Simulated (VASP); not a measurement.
Input of a VASP 6.6.1 run:

File INCAR:

```
ALGO = Normal
EDIFF = 1E-7
EDIFFG = -0.01
ENCUT = 600
GGA = CA
IBRION = 2
ISIF = 3
ISMEAR = -1
LASPH = T
LCHARG = F
LREAL = F
LWAVE = F
NELM = 100
NSW = 40
PREC = Accurate
SIGMA = 0.05
```

Contents of KPOINTS:

```
k-points
0
Gamma
  7 7 4
```

Contents of POSCAR:

```
MgTe
1.0
    4.5200000000      0.0000000000      0.0000000000
   -2.2600000000      3.9144348251      0.0000000000
    0.0000000000      0.0000000000      7.3300000000
Te Mg
2 2
Direct
    0.6666666667      0.3333333333      0.8850000000
    0.3333333333      0.6666666667      0.3850000000
    0.6666666667      0.3333333333      0.5000000000
    0.3333333333      0.6666666667      0.0000000000
```

Potentials or basis: VASP PAW LDA potentials, release 64 (Te, Mg).

Run with:

```sh
$ cat potpaw_LDA.64/Te/POTCAR potpaw_LDA.64/Mg/POTCAR > POTCAR
$ mpirun -np 1 vasp_std > vasp.out
```

(1) Estimate the relaxed cell.

(2) Predict the space group after relaxing (to 0.05 Å).

(3) Estimate the relaxed volume.

## Answers

(1) a = 4.509 Å, b = 4.509 Å, c = 7.333 Å, α = 90.00°, β = 90.00°, γ = 120.00°.

(2) P6_3mc (No. 186).

(3) 32.27 Å³/atom.

Timing: the LDA cell relaxation behind this (4 atoms in its input) needed 3 min of wall time on one MPI rank of Intel Xeon Platinum 8259CL (Skylake/Cascade Lake). The host was shared, so the time is rough.
